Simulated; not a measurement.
Al₃Ni₅: a faulty run and its cure

The input below was meant for crystalline Al₃Ni₅, with PBE, plane waves and PAW.

```yaml
crystal:
  lattice:
    - [3.2778494058, -3.7004715487, 0.0]
    - [3.2778494058, 3.7004715487, 0.0]
    - [0.0, 0.0, 3.72527337]
  atoms:
    - { symbol: Al, position: [0.5, 0.5, 0.0] }
    - { symbol: Al, position: [0.77873701, 0.22126299, 0.5] }
    - { symbol: Al, position: [0.22126299, 0.77873701, 0.5] }
    - { symbol: Ni, position: [0.0, 0.0, 0.0] }
    - { symbol: Ni, position: [0.0, 0.5, 0.0] }
    - { symbol: Ni, position: [0.5, 0.0, 0.0], spin: 2.0 }
    - { symbol: Ni, position: [0.27589205, 0.27589205, 0.5] }
    - { symbol: Ni, position: [0.72410795, 0.72410795, 0.5] }
basis:
  ecutwfc: 420
kpoints:
  mp_grid: { grid: [8, 8, 10] }
hamiltonian:
  xc: pbe
scf:
  occupations: { method: gaussian, width: 0.1 }
output:
  forces: true
  stress: true
  eigenvalues: true
  populations: true
magnetization:
  spin_polarized: false
```

Command:

```bash
dft run input.yaml --threads 2 --pin off --max-ram 5120MiB --backend cpu --events-out ev --progress --plain --runs-dir out
```

Output, shortened:

```text
Error: inconsistent input (magnetization.spin_polarized): false but per-atom `spin:`, `per_species`, `initial_magnetization`, `magnetic_field`, or `spin_locking` is set
```

Problem. What is the cause?
A. Starting moments without spin polarisation
B. A charge on a gapped cell under fixed occupations
C. A cutoff meant in rydberg typed as eV
D. Spin-orbit coupling without non-collinear spin
E. An atom listed twice

Solution. A. Moments need two spin channels. The cure is the moments removed, as this run is meant to be without spin (a magnetic crystal would need spin polarisation switched on instead).

Fix:

```diff
 crystal:
   atoms:
-    - { symbol: Ni, position: [0.5, 0.0, 0.0], spin: 2.0 }
+    - { symbol: Ni, position: [0.5, 0.0, 0.0] }
-magnetization:
-  spin_polarized: false
```

Result of the mended run: a pressure of 6.87 GPa, a largest force of 0.042 eV/Å, no gap.

The mended run took 59 s on 2 threads of Intel(R) Xeon(R) Processor @ 2.50GHz (Skylake/Cascade Lake), with other jobs on the host, peak memory 0.73 GiB.